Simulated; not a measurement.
Crystal: Co.

```
Co
1.0
     2.47200    0.00000    0.00000
    -1.23600    2.14081    0.00000
     0.00000    0.00000    4.02114
Co
2
Cartesian
  1.2360 0.7136 3.0159
  0.0000 1.4272 1.0053
```

Base run:

```yaml
Program: an electronic-structure code
Functional: PBEsol
Potentials_or_basis: built-in PAW
Cutoff: "420 eV (not typed: the program's choice for these potentials)"
k_mesh: 10 × 10 × 6
Occupations: fermi-dirac, width 0.05 eV
Spin: collinear spin, ferromagnetic start
Starting_moments: "[3.0, 3.0] μB"
Fixed_moment: 6 μB
```

Its results: pressure 41.8 GPa; site moments Co +2.79 μB.

Problem. After a change of settings the same cell gave: pressure 18.9 GPa; site moments Co +2.41 μB. Which change was it?
A. fixed moment from 6 μB to 1 μB; moments at the start from [3.0, 3.0] to [0.5, 0.5]
B. fixed moment from 6 μB to 3 μB; moments at the start from [3.0, 3.0] to [1.5, 1.5]
C. fixed moment from 6 μB to 2 μB; moments at the start from [3.0, 3.0] to [1.0, 1.0]
D. fixed moment from 6 μB to 5 μB; moments at the start from [3.0, 3.0] to [2.5, 2.5]

Solution. D.

Caveats: the total moment is fixed, so each spin has its own Fermi level; the PAW data sets come from PBE, with cores solved anew for the run's functional, which leaves a small shift of forces and pressure; the thresholds are loose for stress; the pressure on the cell as given is tens of GPa (some runs).

Time and hardware: 7 timed runs behind this (PBEsol single point; inputs of 2 atoms) needed 1.9 to 2.4 s of wall time each (median 2.1 s), on 2 threads of Arm Neoverse V2. Launch command: `dft run input.yaml --threads 2 --pin off --max-ram 5632MiB --backend cpu --events-out ev --progress --plain --runs-dir out`. The hosts were shared, and the program was a development build.
